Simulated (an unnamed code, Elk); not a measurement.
**Bands of InTe**

```
In Te
1.0
     0.00000    2.88500    2.88500
     2.88500    0.00000    2.88500
     2.88500    2.88500    0.00000
In Te
1 1
Direct
  0.00000 0.00000 0.00000
  0.50000 0.50000 0.50000
```

Atoms are numbered in the order listed.

The geometry is COD entry 1537681, unchecked; take it as a test cell.

No spin–orbit coupling, which matters for the heavy atoms here.

Method: DFT, TB-mBJ exchange potential with LDA correlation, all-electron APW+lo, Dirac cores, scalar-relativistic bands in Elk 11.2.3 with local patches.

Numerical set-up: a Γ-centred 10×10×10 k mesh, Fermi–Dirac smearing of 0.0272 eV, R·Kmax = 8 on the mean sphere radius, lmax = 10, no spin polarisation; the energy settled, though the test on the potential was never met; the unnamed code's LAPW agrees with Elk's plain run of this crystal in finding no gap (where the two part, Elk's levels and gaps are left out).

Points in fractions of the reciprocal vectors of this cell: Γ (0, 0, 0), X (0.5, 0, 0.5), U (0.625, 0.25, 0.625), K (0.375, 0.375, 0.75), L (0.5, 0.5, 0.5), W (0.5, 0.25, 0.75). The path joins them by straight lines in the order Γ–X–U–K–Γ–L–W–X; legs that retrace an earlier one aren't tabulated. Energies are in eV from the Fermi level.

Q: Metal or insulator at this level of theory?

A: No gap opens: metallic or semimetallic.

Q: Tabulate bands 16 to 21, counted from the lowest band of the run, along the path.

A: 
| k (1/Å) | point | band 16 | band 17 | band 18 | band 19 | band 20 | band 21 |
| --- | --- | --- | --- | --- | --- | --- | --- |
| 0.00 | Γ | -2.53 | -2.53 | -0.99 | 5.00 | 5.00 | 5.00 |
| 0.22 |  | -2.79 | -2.79 | 0.37 | 3.73 | 4.24 | 5.06 |
| 0.44 |  | -3.38 | -3.38 | 0.21 | 3.24 | 3.46 | 5.54 |
| 0.65 |  | -4.01 | -4.01 | -2.07 | 2.50 | 6.06 | 6.45 |
| 0.87 |  | -4.46 | -4.46 | -3.66 | 2.05 | 7.54 | 7.54 |
| 1.09 | X | -4.62 | -4.62 | -4.19 | 1.90 | 8.16 | 8.16 |
| 1.22 |  | -5.42 | -4.54 | -3.40 | 2.13 | 7.52 | 7.90 |
| 1.35 |  | -6.30 | -4.31 | -2.52 | 2.77 | 6.36 | 7.28 |
| 1.47 | U | -6.50 | -3.95 | -1.76 | 3.71 | 5.18 | 6.65 |
| 1.64 |  | -6.12 | -4.42 | -0.74 | 3.49 | 4.56 | 6.43 |
| 1.81 |  | -5.63 | -5.05 | 0.33 | 2.34 | 5.34 | 5.38 |
| 1.97 |  | -6.12 | -4.42 | -0.74 | 3.49 | 4.56 | 6.43 |
| 2.14 | K | -6.50 | -3.95 | -1.76 | 3.71 | 5.18 | 6.65 |
| 2.37 |  | -5.73 | -3.05 | -0.51 | 3.31 | 4.17 | 5.81 |
| 2.60 |  | -4.72 | -2.17 | 0.85 | 2.23 | 3.04 | 4.65 |
| 2.83 |  | -3.65 | -2.01 | 1.79 | 2.50 | 2.63 | 4.09 |
| 3.06 |  | -2.84 | -2.35 | 0.34 | 4.28 | 4.30 | 4.32 |
| 3.30 | Γ | -2.53 | -2.53 | -0.99 | 5.00 | 5.00 | 5.00 |
| 3.48 |  | -2.52 | -2.52 | -0.01 | 4.38 | 4.74 | 4.74 |
| 3.67 |  | -2.46 | -2.46 | 0.95 | 3.55 | 3.55 | 3.74 |
| 3.86 |  | -2.36 | -2.36 | 1.18 | 2.49 | 2.49 | 3.32 |
| 4.05 |  | -2.24 | -2.24 | 1.08 | 1.77 | 1.77 | 3.02 |
| 4.24 | L | -2.19 | -2.19 | 1.01 | 1.51 | 1.51 | 2.91 |
| 4.43 |  | -3.12 | -2.60 | 0.71 | 1.41 | 2.43 | 4.37 |
| 4.62 |  | -4.54 | -3.72 | 0.30 | 1.82 | 4.46 | 6.00 |
| 4.82 |  | -5.63 | -5.05 | 0.33 | 2.34 | 5.34 | 5.38 |
| 5.01 | W | -6.04 | -6.04 | 0.39 | 2.65 | 5.04 | 5.04 |
| 5.19 |  | -6.33 | -5.42 | -0.99 | 3.46 | 4.24 | 6.89 |
| 5.37 |  | -5.60 | -4.86 | -2.82 | 2.33 | 6.61 | 8.33 |
| 5.55 | X | -4.62 | -4.62 | -4.19 | 1.90 | 8.16 | 8.16 |

Cost: 3 timed runs behind this (inputs of 2 atoms; 1 unconverged or failed). Wall time on one thread (processor not recorded), for example: unnamed code, 19 s. The unnamed code was a development build.
